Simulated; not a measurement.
TaCuN2: the effect of functional

The system is TaCuN2.

```
Ta Cu N
1.0
     1.54681    0.89305    5.73411
    -1.54681    0.89305    5.73411
     0.00000   -1.78610    5.73411
Ta Cu N
1 1 2
Direct
  0.50000 0.50000 0.50000
  0.00000 0.00000 0.00000
  0.88100 0.88100 0.88100
  0.11900 0.11900 0.11900
```

The cell isn't the ideal one: volume scaled by 0.96.

Alike in all runs:

* Program: an electronic-structure code
* Task: single point
* Potentials or basis: all-electron LAPW, scalar-relativistic
* Cutoff: 427 eV (chosen from the basis error)
* Basis error allowed: 0.002 eV/atom
* k mesh: 10 × 10 × 10
* Occupations: fermi-dirac, width 0.05 eV
* Spin: no spin polarisation

```csv
functional,gap on the mesh (eV),pressure (GPa),largest force (eV/Å)
LDA,?,?,?
PBEsol,0.93,29.2,7.29
r2SCAN,1.31,33.2,7.63
```

Q: What does the run with functional LDA give?

A: gap on the mesh 0.91 eV; pressure 23.8 GPa; largest force 7.19 eV/Å.

Caveats: spin-orbit coupling is left out, which moves the levels of the heavy elements; forces of over 1 eV/Å show positions far from the minimum, so gaps and moduli don't describe the material at rest.

A k mesh can miss the band edges.

Wall time of the runs with 4 atoms in the input: PBEsol single point, 48 s; LDA single point, 50 s; r2SCAN single point, 56 s. They ran on 2 threads of Intel Xeon Platinum 8488C (Sapphire Rapids). Each time covers all that its run computed. The hosts were shared with other jobs. The program was a development build.
